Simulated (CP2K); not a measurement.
CsI, 2 atoms in the cell. It takes space group Pm-3m (No. 221, cubic). The conventional cell has a = 4.567 Å, b = 4.567 Å, c = 4.567 Å, α = 90.00°, β = 90.00°, γ = 90.00°. Cs (site symmetry m-3m) has 8 I at 3.95 Å as nearest neighbours. I (site symmetry m-3m) is surrounded by 8 Cs at 3.95 Å. 

| Property | Result |
| --- | --- |
| Program | CP2K 2026.2 |
| Task | band structure |
| Functional | PBE |
| Potentials or basis | POTENTIAL_UZH Cs GTH-PBE-q9, I GTH-PBE-q7; TZVP-MOLOPT-PBE-GTH basis |
| Density cutoff | 6123 eV |
| k mesh | 6 × 6 × 6 |
| Occupations | fermi-dirac, width 0.05 eV |
| Spin | no spin polarisation |
| SCF solver | diagonalisation with k points |
| Quickstep method | GPW |
| EPS_DEFAULT | 1.0E-9 |
| EPS_SCF | 1.0E-6 |
| MAX_SCF | 100 |
| SCF_GUESS | ATOMIC |
| k points reduced by the point group | yes |
| Mesh centred on Gamma | yes |
| CHOLESKY | OFF |
| EPS_EIGVAL | 1.0E-7 |
| MIXING METHOD | BROYDEN_MIXING |
| MIXING ALPHA | 0.4 |
| NBUFFER | 8 |
| NGRIDS | 4 |
| Basis sets | Cs TZVP-MOLOPT-PBE-GTH-q9, I TZVP-MOLOPT-PBE-GTH-q7 |
| Potentials | Cs GTH-PBE-q9 of POTENTIAL_UZH, I GTH-PBE-q7 of POTENTIAL_UZH |
| ADDED_MOS | [10] |
| Points a segment of the path (NPOINTS) | 10 |
| Bands added on the path | 4 |
| REL_CUTOFF (Ry) | 60 Ry |
| MIXING BETA (1/bohr) | 1.5 1/bohr |
| CUTOFF of the grids | 450 Ry |

Potentials or basis: POTENTIAL_UZH Cs GTH-PBE-q9, I GTH-PBE-q7; TZVP-MOLOPT-PBE-GTH basis.

Command:

```bash
$ OMP_NUM_THREADS=1 cp2k.psmp -i csi_bands.inp -o csi_bands.out
```

Hardware: 1 thread of Arm Neoverse V2 (shared host).

Q: How long does it take, and how much memory?

A: Wall time 9.4 s on 1 thread of Arm Neoverse V2 (shared host), peak memory 0.3 GiB. Counts: scf iterations 14, k points 20, basis 35, bands 18, force evaluations 1.
